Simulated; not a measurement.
HfPt: energy less free atoms and pressure against volume per atom

All results are calculated. Periodic Kohn-Sham DFT of a crystal at fixed atoms; pressure and stress are positive in compression; the energy is the free energy less that of spherical unpolarised free atoms; site moments are those in the method's own spheres, positive along +z.

Cell of the first row (space group Pm-3m, No. 221):
```
CELL_PARAMETERS angstrom
3.16410 0.00000 0.00000
0.00000 3.16410 0.00000
0.00000 0.00000 3.16410
ATOMIC_POSITIONS crystal
Hf 0.00000 0.00000 0.00000
Pt 0.50000 0.50000 0.50000
```

Settings of every row: method all-electron LAPW; functional PBEsol; relativity scalar; k mesh 11x11x11; filling fermi-dirac; smearing width 0.03 eV; basis error target 1 meV/atom; nucleus gaussian.

Atom start moment: 0 on all atoms.

Limits: no spin-orbit coupling on heavy atoms.

```csv
row,volume per atom (Å³),energy less free atoms (eV/atom),pressure (GPa)
1,15.838,?,?
2,16.175,-8.2561,23.872
3,16.512,-8.3002,18.186
4,16.681,-8.318,15.573
5,16.849,-8.333,13.093
6,17.018,-8.3456,10.731
7,17.186,-8.3556,8.478
8,17.523,-8.369,4.266
9,17.86,-8.3738,0.41
```

Question: what energy less free atoms and pressure should row 1 give?

Worked fit of energy less free atoms. Take u = (V_r/V)^(2/3) − 1 with V_r = 16.934 Å³ an atom, which is twice the finite (Eulerian) strain; such expansions in the strain, on which the Birch-Murnaghan equation of state is built, carry the rest volume and the bulk modulus. The shown rows have u = 0.03104, 0.01697, 0.01009, 0.00336, -0.00329, -0.0098, -0.02254, -0.03487. Least squares give energy less free atoms = −8.33966 + 1.8854 × u + 25.978 × u² eV/atom; a straight line predicts inner rows, each left out in turn, worse (root mean square 0.0085 against 3.9e-05 eV/atom). All shown rows lie on it to the printed digit. The withheld row has u = 0.04562, so the fit gives −8.33966 + 1.8854 × (0.04562) + 25.978 × (0.04562)² = -8.1996 eV/atom.

The calculation gave -8.1993 eV/atom. The fit lies 0.0003 eV/atom (0.17 % of the column's range) below it; its largest miss of a shown row is 0.0000 eV/atom. This row lies beyond the range of the fit.

Worked fit of pressure. Take u = (V_r/V)^(2/3) − 1 with V_r = 16.934 Å³ an atom, which is twice the finite (Eulerian) strain; such expansions in the strain, on which the Birch-Murnaghan equation of state is built, carry the rest volume and the bulk modulus. The shown rows have u = 0.03104, 0.01697, 0.01009, 0.00336, -0.00329, -0.0098, -0.02254, -0.03487. Least squares give pressure = 11.8862 + 355.985 × u + 874.74 × u² + 3042 × u³ GPa; a parabola predicts inner rows, each left out in turn, worse (root mean square 0.028 against 0.0083 GPa). The rows lie off it by 0.002, -0.008, 0.003, 0.001, 0.007, -0.001, -0.006, 0.002 (root mean square 0.0046 GPa). The withheld row has u = 0.04562, so the fit gives 11.8862 + 355.985 × (0.04562) + 874.74 × (0.04562)² + 3042 × (0.04562)³ = 30.236 GPa.

The calculation gave 30.254 GPa. The fit lies 0.018 GPa (0.06 % of the column's range) below it; its largest miss of a shown row is 0.008 GPa. This row lies beyond the range of the fit.

Timing: 9 timed runs behind this (inputs of 2 atoms) took 19 to 27 s of wall time each (median 21 s), on one thread of Intel Xeon 6975P-C (Granite Rapids). Launch command: `dft run input.yaml --threads 1 --pin off --max-ram 3072MiB --backend cpu --events-out ev --progress --plain --runs-dir out`. The hosts were shared, and the program was a development build.
